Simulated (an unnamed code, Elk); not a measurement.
## Bonding profile in KBr

```
K Br
1.0
     0.00000    3.29250    3.29250
     3.29250    0.00000    3.29250
     3.29250    3.29250    0.00000
K Br
1 1
Cartesian
  0.0000 0.0000 0.0000
  3.2925 3.2925 3.2925
```

Atoms are numbered in the order listed.

The cell is COD entry 1010046, as deposited and not checked against the literature; nothing was relaxed. It is an old determination, and later ones may differ.

Level of theory: DFT, PBE, all-electron APW+lo, Dirac cores, scalar-relativistic bands in Elk 11.2.3 with local patches.

The runs use a Γ-centred 7×7×7 k mesh, Fermi–Dirac smearing of 0.0136 eV, R·Kmax = 8 on the mean sphere radius, lmax = 10, no spin polarisation; local orbitals for empty d or f shells were added to the species files; the unnamed code's LAPW agrees with Elk's plain run of this crystal within 0.15 eV in the gap (where the two part, Elk's levels and gaps are left out).

The line runs from the nucleus of K1 to its nearest neighbour, Br2 or a periodic image of it, 3.292 Å away.

Sphere radii: K 2.40, Br 2.40 bohr.

The ELF can kink where the line crosses a sphere's surface.

Rows next to the minimum are withheld:

```
x (Å)  density (e/Å³)   ELF
0.112             250  0.63
0.223            45.2  0.77
0.335            7.78  0.12
0.446            4.34  0.37
0.558            3.27  0.81
0.670            2.16  0.88
0.781             1.3  0.87
0.893           0.743  0.81
1.004           0.417  0.68
2.009           0.249  0.76
2.121            0.36  0.81
2.232           0.518  0.82
2.344           0.736  0.79
2.455            1.03  0.68
2.567            1.44  0.43
2.679            2.25  0.21
2.790            5.04  0.25
2.902            17.3  0.60
3.013            63.3  0.78
3.125             155  0.32
```

Task: Where is the density lowest on the line, and how low?

Result: 0.075 e/Å³, about 1.51 Å from K1, where the ELF is 0.04.

Wall-clock with 2 atoms in the input: unnamed code, 11 s on one thread of Arm Neoverse V1. Time covers all that its run computed. The hosts were shared with other jobs. The unnamed code was a development build.
